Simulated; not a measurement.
# How far is PAW off for LaGa$_{2}$?

```
La Ga
1.0
     4.32352    0.00000    0.00000
    -2.16176    3.74428    0.00000
     0.00000    0.00000    4.43980
La Ga
1 2
Direct
  0.00000 0.00000 0.00000
  0.66667 0.33333 0.50000
  0.33333 0.66667 0.50000
```

Atom numbers follow the list: La1, Ga2, Ga3.

The conventional cell has a = 4.324 Å, b = 4.324 Å, c = 4.440 Å, α = 90.00°, β = 90.00°, γ = 120.00°. La (atom 1) has 12 Ga at 3.34 Å as nearest neighbours. Ga (atom 2) is surrounded by 3 Ga at 2.50 Å.

Structure: COD 8101139, as refined from experiment and not relaxed. The listed cell was then made from it by scaling, straining or moving an atom.

Spin–orbit coupling is left out, though it moves levels of the heavy atoms by tenths of an eV or more.

All numbers are computed: DFT, PBEsol, PAW with the program's default frozen-core files, scalar-relativistic; DFT, PBEsol, all-electron LAPW, scalar-relativistic.

For PAW: a Γ-centred 11×11×9 k mesh, Fermi–Dirac smearing of 0.05 eV, cutoff 420 eV, no spin polarisation; the PAW files were made with PBE, and the program remakes their frozen cores for this functional. LAPW targets a basis error of 0.5 meV/atom. The runs share mesh, smearing and spin set-up. Plane-wave (PAW) pressures include the program's estimate of the Pulay term.

Stress and pressure are positive in compression.

The change that made this cell: volume scaled by 1.01.

PAW results:

```
       quantity    PAW
 pressure (GPa)  -2.56
stress xx (GPa)  -2.74
stress zz (GPa)  -2.20
```

(1) What does all-electron LAPW give for the same quantities?

Results:

(1) 
| quantity | LAPW |
| --- | --- |
| pressure (GPa) | -2.53 |
| stress xx (GPa) | -2.71 |
| stress zz (GPa) | -2.16 |

Timing: of two timed runs behind this (inputs of 3 atoms), the shorter took 25 s of wall time and the longer 2.5 min, on one thread of Intel Xeon at 2.5 GHz (Skylake/Cascade Lake). Launch command: `dft run input.yaml --threads 1 --pin off --max-ram 4096MiB --backend cpu --events-out ev --progress --plain --runs-dir out`. The hosts were shared, and the program was a development build.
